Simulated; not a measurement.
**Zn: one contact scaled**

Aim: change the length of one contact in Zn (Zn1–Zn2) by moving its two atoms, all else held, and follow energy and force. Methods of the runs shown: PAW. Its runs: shortest bond scaled by 1 (PAW); shortest bond scaled by 0.82 (PAW); shortest bond scaled by 0.76 (PAW); shortest bond scaled by 0.7 (PAW); shortest bond scaled by 0.64 (PAW and PAW (source dft)).

Program: an electronic-structure code. Level of theory: DFT LDA, with the methods named in each step. These are calculated values, not measurements.

## Step 1: Starting point

It takes space group P6_3/mmc (No. 194, hexagonal). Conventional cell: a = 2.785 Å, b = 2.785 Å, c = 4.512 Å, α = 90.00°, β = 90.00°, γ = 120.00°. Zn (site symmetry -6m2) has 12 Zn at 2.77 to 2.79 Å as nearest neighbours.

Coordinates:

```xyz
2
Lattice="2.7851 0.0000 0.0000 -1.3925 2.4119 0.0000 0.0000 0.0000 4.5118" Properties=species:S:1:pos:R:3 pbc="T T T"
Zn    0.0000    1.6080    1.1280
Zn    1.3925    0.8040    3.3839
```

Atoms are numbered in the order of the input: Zn1, Zn2.

## Step 2: Shortest bond scaled by 1, PAW

File input.yaml:

```yaml
crystal:
  lattice:
    - [2.7850770257, 0.0, 0.0]
    - [-1.3925385129, 2.4119474558, 0.0]
    - [0.0, 0.0, 4.5118247817]
  atoms:
    - { symbol: Zn, position: [0.3333333333, 0.6666666667, 0.25] }
    - { symbol: Zn, position: [0.6666666667, 0.3333333333, 0.75] }
kpoints:
  mp_grid: { grid: [12, 12, 7] }
scf:
  occupations: { method: fermi_dirac, width: 0.05 }
hamiltonian:
  xc: lda
  pseudopotentials: { kind: paw }
output:
  forces: true
  stress: true
  eigenvalues: true
  efg: { contact_densities: true }
  populations: true
```

Started as:

```bash
dft run input.yaml --threads 1 --pin off --max-ram 2048MiB --backend cpu --events-out ev --progress --plain --runs-dir out
```

## Step 3: Shortest bond scaled by 0.82, PAW

input.yaml, as its differences from that of step 2:

```diff
@@ -6,4 +6,4 @@
   atoms:
-    - { symbol: Zn, position: [0.3333333333, 0.6666666667, 0.25] }
-    - { symbol: Zn, position: [0.6666666667, 0.3333333333, 0.75] }
+    - { symbol: Zn, position: [0.2733333333, 0.6366666667, 0.205] }
+    - { symbol: Zn, position: [0.7266666667, 0.3633333333, 0.795] }
 kpoints:
@@ -21 +21,5 @@
   populations: true
+  write_density: true
+  write_potential: true
+  elf: true
+  volumetric_format: npy
```

## Step 4: Shortest bond scaled by 0.76, PAW

input.yaml, as its differences from that of step 3:

```diff
@@ -6,4 +6,4 @@
   atoms:
-    - { symbol: Zn, position: [0.2733333333, 0.6366666667, 0.205] }
-    - { symbol: Zn, position: [0.7266666667, 0.3633333333, 0.795] }
+    - { symbol: Zn, position: [0.2533333333, 0.6266666667, 0.19] }
+    - { symbol: Zn, position: [0.7466666667, 0.3733333333, 0.81] }
 kpoints:
```

## Step 5: Shortest bond scaled by 0.7, PAW

input.yaml, as its differences from that of step 4:

```diff
@@ -6,4 +6,4 @@
   atoms:
-    - { symbol: Zn, position: [0.2533333333, 0.6266666667, 0.19] }
-    - { symbol: Zn, position: [0.7466666667, 0.3733333333, 0.81] }
+    - { symbol: Zn, position: [0.2333333333, 0.6166666667, 0.175] }
+    - { symbol: Zn, position: [0.7666666667, 0.3833333333, 0.825] }
 kpoints:
```

## Step 6: Shortest bond scaled by 0.64, PAW

File input.yaml:

```yaml
crystal:
  lattice:
    - [2.7850770257, 0.0, 0.0]
    - [-1.3925385129, 2.4119474558, 0.0]
    - [0.0, 0.0, 4.5118247817]
  atoms:
    - { symbol: Zn, position: [0.2133333333, 0.6066666667, 0.16] }
    - { symbol: Zn, position: [0.7866666667, 0.3933333333, 0.84] }
kpoints:
  mp_grid: { grid: [12, 12, 7] }
scf:
  occupations: { method: fermi_dirac, width: 0.05 }
hamiltonian:
  xc: lda
  pseudopotentials: { kind: paw }
output:
  forces: true
  stress: true
  eigenvalues: true
  efg: { contact_densities: true }
  populations: true
```

## Step 7: Shortest bond scaled by 0.64, PAW (source dft)

input.yaml, as its differences from that of step 6:

```diff
@@ -14,3 +14,3 @@
   xc: lda
-  pseudopotentials: { kind: paw }
+  pseudopotentials: { kind: paw, source: dft }
 output:
@@ -19,3 +19,5 @@
   eigenvalues: true
-  efg: { contact_densities: true }
-  populations: true
+  write_density: true
+  write_potential: true
+  elf: true
+  volumetric_format: npy
```

(Steps that only read results are left out.)

**Question.** What will these runs give?

**Answer**, as computed:

```
                                                              quantity       value
                force along the bond, positive apart, at 1.773 Å (PAW)  13.82 eV/Å
force along the bond, positive apart, at 1.773 Å (PAW (source dft))  14.01 eV/Å
```

At 1.77 Å the force along the bond is 13.82 eV/Å by PAW, and the energy stands 3.31 eV over the given length. With two atoms in the cell whole sublattices move, so the other contacts between the two sublattices change too; at scales over 1 some of them become the shortest.

**Sources of the measured values.**

Zinc: structure, compression and core levels

Zinc is a hexagonal close-packed metal whose cell is stretched along $c$, so that bonding within the basal layers is stronger than between them. The anisotropy shows in the linear thermal expansion at 6.2 GPa, $15\times10^{-6}$ K$^{-1}$ along $a$ and $65\times10^{-6}$ K$^{-1}$ along $c$, from synchrotron diffraction on foil in a diamond-anvil cell with NaCl as medium [1]; the source finds both close to ambient-pressure values [1].

Compression reduces $c/a$. At room temperature the ratio falls to $\sqrt{3}$ near 10 GPa; at 600 K this takes 10.4 GPa [1]. This is the proposed isomorphic change from hcp to hcp′, with no discernible jump in volume [1]. A third-order Birch-Murnaghan fit to room-temperature data spanning both regimes gives $V_0 = 30.6 \pm 0.1$ Å$^3$ for the two-atom cell, $B_0 = 63 \pm 2$ GPa and $B_0' = 5.6 \pm 0.4$ [1]. Thermal expansion makes this volume roughly 2% larger than that of a static lattice, and the bulk modulus correspondingly lower.

Photoemission puts the Zn $2p_{3/2}$ level of a sputtered zinc film at 1021.8 eV [2]. The L$_3$ absorption edge of a 309 nm evaporated film, read at half the slope, lies at 1021.0 eV [4]. The L$_2$ edge from the same spectrum, 1048.0 eV [4], is doubtful: it implies a $2p$ splitting of 27.0 eV, against the usual 23 eV or so.

For ten monolayers of zinc on n-type GaP(100) at 298 K, the $3d$ peak lies at $-10.6 \pm 0.1$ eV relative to the Fermi level, with its spin-orbit components unresolved [3]; this describes a supported overlayer, not bulk zinc.

Sources

[1] "High-pressure high-temperature phase diagram of zinc" (2018, arXiv:1806.09412)
[2] "Zn1−xTex Ovonic Threshold Switching Device Performance and its Correlation to Material Parameters" (2018, doi:10.1038/s41598-018-30207-0)
[3] "Ultrafast time-resolved extreme ultraviolet (XUV) photoelectron spectroscopy of hole transfer in a Zn/n-GaP Schottky junction" (2018, doi:10.1063/1.5046776)
[4] "Demonstration of Near Edge X-ray Absorption Fine Structure Spectroscopy of Transition Metals Using Xe/He Double Stream Gas Puff Target Soft X-ray Source" (2021, doi:10.3390/ma14237337)

Run times: 6 timed runs behind this (inputs of 2 atoms) took 3.2 to 26 s of wall time each (median 11 s), on one thread of Arm Neoverse V1. The hosts were shared, and the program was a development build.
